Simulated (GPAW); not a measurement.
Crystal: ZrTiN2.

```xyz
4
Lattice="3.1587 0.0000 0.0000 0.0000 3.1587 0.0000 0.0000 0.0000 4.4597" Properties=species:S:1:pos:R:3 pbc="T T T"
Zr    0.0000    0.0000    0.0000
Ti    1.5794    1.5794    2.2298
N     1.5794    1.5794    0.0000
N     0.0000    0.0000    2.2298
```

The cell comes from a database or a generator and needn't be the stable form of this composition.

Base run:

```yaml
Program: GPAW 26.7.0
Functional: PBEsol
Potentials_or_basis: PAW data sets generated in the run's folder for this functional
Cutoff: 800 eV
Basis: pw
k_mesh: 7 × 7 × 5
Occupations: fermi-dirac, width 0.05 eV
Spin: no spin polarisation
Hubbard_terms: Ti d U = 2 eV
```

Its results: pressure -10.1 GPa.

Question: The run is repeated on the same cell with these changes: hubbard terms from Ti d U = 2 eV to Ti d U = 6 eV. What comes out?

Answer: Pressure -7.6 GPa.

Caveats: U without spin polarisation on a metal has little footing.

Not every run made on this cell is shown here.

Timing: of two timed runs behind this (PBEsol+U band structure; inputs of 4 atoms), the shorter took 1.9 min of wall time and the longer 2.1 min, on one thread of Arm Neoverse V2. The hosts were shared, so the times are rough.
